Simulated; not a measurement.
## Quadrupolar parameters in FeBiO3 under strain

The cell is a structure deposited in the COD, relaxed with PBE at fixed cell and then changed (z stretched by 2 %, ions relaxed).

```
Fe Bi O
1.0
     2.78471    1.60775    2.34351
    -2.78471    1.60775    2.34351
     0.00000   -3.21551    2.34351
Fe Bi O
1 1 3
Cartesian
  0.0000 0.0000 3.5153
  0.0000 0.0000 0.0000
  -1.3924 -0.8039 2.3435
  1.3924 -0.8039 2.3435
  0.0000 1.6078 2.3435
```

Atoms are numbered from 1 in the order listed; like atoms form one site, named after its first atom.

Level of theory: DFT, PBE, plane waves and PAW, scalar-relativistic, collinear spin, 420 eV cutoff, Γ-centred 12×12×12 k-points, Fermi–Dirac smearing 0.05 eV. Start moments as typed (μB): 5 on each Fe, none on the rest. The program fits them to the shells of the files, so those used differ somewhat.

C_Q = eQV_zz/h, which is 24.18 MHz for Q = 1 b and V_zz = 10²¹ V/m²; η = (V_xx − V_yy)/V_zz. ν_Q = 3|C_Q|/[2I(2I − 1)].

209Bi: I = 9/2, Q = -516.0 mb; 17O: I = 5/2, Q = -25.58 mb. Q values from Pyykkö, Mol. Phys. 116, 1328 (2018).

(1) What field gradients does the calculation give at each kind of site?

Results:

(1) 

| site | atoms (order as listed) | first shell | C_Q (MHz) | η | ν_Q (MHz) |
| --- | --- | --- | --- | --- | --- |
| Bi | 2 | 12 O at 2.78–2.84 Å | -34.6 | 0.00 | 1.44 |
| O | 3, 4, 5 | 2 Fe at 1.99 Å, angle 180°; also 4 Bi at 2.78–2.84 Å | -2.52 | 0.21 | 0.378 |

An axis of threefold or higher order runs through Bi, so V_zz lies along it and η is zero. At O V_zz points along the line of its two bonds (within 4°).

Fe has no stable isotope with a ground-state quadrupole moment in the table, so these sites are left out.

The run finds no gap above 0.1 eV (a metal, or nearly one), so the gradients can move by 10 % or more with the k-mesh. Spin–orbit coupling is left out, which by the program's warning shifts gradients at and beside heavy atoms such as Bi by some per cent, and by up to a factor of two. Semilocal functionals can leave a metal where correlation in the d or f shell opens a gap in the real compound, and that would change the values at and beside Fe. At this changed cell the PBE pressure is -12 GPa. Measured BiFeO3 orders antiferromagnetically, but in this run all moments are parallel, as the start or the cell imposes: fields and spin densities carried over to other atoms belong to this order alone, and gaps, moments and gradients can differ too.

The relaxation (1 step) took 54 s of wall time (52 s of CPU time) and 0.97 GiB at its peak, on 1 thread of Intel Xeon 6975P-C (Granite Rapids) (x86_64; 16 cores open to the job, memory cap 3.0 GiB, no GPU), a shared host with a load of 0.5 a core.
